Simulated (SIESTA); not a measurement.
**CaC2 under changes of volume**

One of the cells (15.974 Å³/atom); the others are scaled copies at fixed shape and fractional positions:

```
Ca C
1.0
    -1.93430    1.93430    3.20211
     1.93430   -1.93430    3.20211
     1.93430    1.93430   -3.20211
Ca C
1 2
Direct
  0.00000 0.00000 0.00000
  0.40211 0.40211 0.00000
  0.59789 0.59789 0.00000
```

The cell comes from a database or a generator and needn't be the stable form of this composition.

| Item | Value |
| --- | --- |
| Program | SIESTA 5.4.2 |
| Functional | PBEsol |
| Potentials or basis | PseudoDojo 0.4 standard (PBEsol files) |
| Basis | DZP (energy shift 0.003 Ry; two zetas on semicore shells; d shell added on Ca) |
| Grid cutoff | 800 Ry |
| Energy shift | 0.003 Ry |
| k mesh | 10 × 10 × 10 |
| Occupations | fermi-dirac, width 0.05 eV |
| Spin | no spin polarisation |

| volume (Å³/atom) | energy over the lowest point (meV/atom) | pressure (GPa) | gap on the mesh (eV) | largest force (eV/Å) |
| --- | --- | --- | --- | --- |
| 15.016 | 36.57 | 9.3 | 1.10 | 5.789 |
| 15.335 | 20.67 | 6.7 | 1.15 | 4.984 |
| 15.655 | 9.55 | 4.5 | 1.19 | 4.226 |
| 15.974 | ? | ? | ? | ? |
| 16.294 | 0.00 | 0.5 | 1.27 | 2.833 |
| 16.613 | 0.86 | -1.3 | 1.31 | 2.197 |
| 16.933 | 5.01 | -2.9 | 1.34 | 1.598 |

Question: What does the run at 15.974 Å³/atom give?

Answer: Energy over the lowest point 2.78 meV/atom; pressure 2.4 GPa; gap on the mesh 1.24 eV; largest force 3.509 eV/Å.

Worked out: A Birch-Murnaghan fit of order 3 (a polynomial in V^(-2/3)) to the other rows has its minimum at 16.37 Å³/atom with B0 = V·E''(V) = 91 GPa and B' = 3.7 at fixed shape and positions, which overstates the stiffness. It gives 2.79 meV/atom at 15.974 Å³/atom, against the run's 2.78, and -dE/dV = 2.4 GPa, against 2.4. A straight line through the other rows of the gap, of slope 2 eV per unit of ln V, gives 1.23 eV, against the run's 1.24.

Energies are extrapolated to zero smearing.

Caveats: the basis of atomic orbitals isn't converged, which shifts pressures, moduli and gaps; forces of over 1 eV/Å show positions far from the minimum, so gaps and moduli don't describe the material at rest.

A mesh can miss the band edges.

Run times: 7 timed runs behind this (PBEsol single point; inputs of 3 atoms) took 69 to 87 s of wall time each (median 82 s), on one thread of Arm Neoverse V2. Launch command of the longest: `siesta < CaC2.fdf > CaC2.out 2>&1`. The hosts were shared with other jobs, which can slow a run.
